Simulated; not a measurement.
TlF, DFT, LDA, all-electron LAPW, scalar-relativistic, run on 1 thread of Arm Neoverse V1 on a shared host.

The cell comes from COD entry 1520825, which wasn't checked; take it as a given geometry. The listed cell was then made from it by scaling, straining or moving an atom.

Command: `dft run input.yaml --threads 1 --pin off --max-ram 4096MiB --backend cpu --events-out ev --progress --plain --runs-dir out`

```yaml
crystal:
  lattice:
    - [3.78283, -0.0378283, -0.0378283]
    - [-0.0378283, 3.78283, -0.0378283]
    - [-0.0612312, -0.0612312, 6.12312]
  atoms:
    - { symbol: Tl, position: [0.5, 0.0, 0.2539] }
    - { symbol: Tl, position: [0.0, 0.5, 0.7461] }
    - { symbol: F, position: [0.5, 0.0, 0.8574] }
    - { symbol: F, position: [0.0, 0.5, 0.1426] }
kpoints:
  mp_grid: { grid: [7, 7, 5] }
  band_path:
    path:
      - [0.0, 0.0, 0.0]
      - [-0.5, 0.5, 0.0]
      - [-0.5, 0.5, 0.5]
      - [0.0, 0.0, 0.5]
      - [0.0, 0.0, 0.0]
      - [-0.5, 0.0, 0.5]
      - [0.0, 0.0, 0.0]
      - [-0.5, 0.0, 0.0]
    npoints: 5
scf:
  occupations: { method: fermi_dirac, width: 0.03 }
hamiltonian:
  xc: lda
  pseudopotentials: { kind: all_electron, lapw: { basis_error: 0.0005 } }
output:
  forces: true
  stress: true
  eigenvalues: true
```

How large is the problem that the program sets up?

72 irreducible k-points, 1141 plane waves at Γ, 63 bands.

About how long does it take, and how much memory does it use?

2.8 min of wall time for 10 SCF iterations, with a peak of 0.87 GiB. Times on shared machines scatter by tens of per cent.
